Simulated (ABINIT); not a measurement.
LuAs:

```
Lu As
1.0
     0.00000    2.83819    2.83819
     2.83819    0.00000    2.83819
     2.83819    2.83819    0.00000
Lu As
1 1
Cartesian
  2.8382 2.8382 2.8382
  0.0000 0.0000 0.0000
```

The cell is a database's computed one.

Base run:

```yaml
Program: ABINIT 10.8.3 (patched build)
Functional: PBEsol
Potentials_or_basis: JTH PAW PBE v2.0
Cutoff: 626 eV
k_mesh: 8 × 8 × 8
Occupations: fermi-dirac, width 0.05 eV
Spin: no spin polarisation
```

Its results: band gap on the k mesh none (metal or under the smearing width); pressure -3.0 GPa.

After a change of settings the same cell gave: band gap on the k mesh none (metal or under the smearing width); pressure 1.0 GPa. Which change was it?
A. functional from PBEsol to BP86
B. functional from PBEsol to AM05
C. k mesh from 8 × 8 × 8 to 3 × 3 × 3
D. functional from PBEsol to LDA-PZ; potentials or basis from JTH PAW PBE v2.0 to JTH PAW LDA v2.0

A.

Caveats: the PAW data sets were made with another functional, which shifts forces and pressure a little; spin-orbit coupling is left out, which moves the levels of the heavy elements.

The runs don't all hold the same shells in valence.

Runs at the PBE level aren't shown here.

Timing: 11 timed runs behind this (inputs of 2 atoms) took 32 s to 5.8 min of wall time each (median 4.6 min), on one thread of Arm Neoverse V1. Among them: PBEsol single point (2 runs), 32 s to 2.7 min each; LDA-PZ band structure, 5.2 min; PBEsol band structure, 5.5 min; AM05 band structure, 5.8 min. This isn't a like-for-like benchmark. The hosts were shared with other jobs.
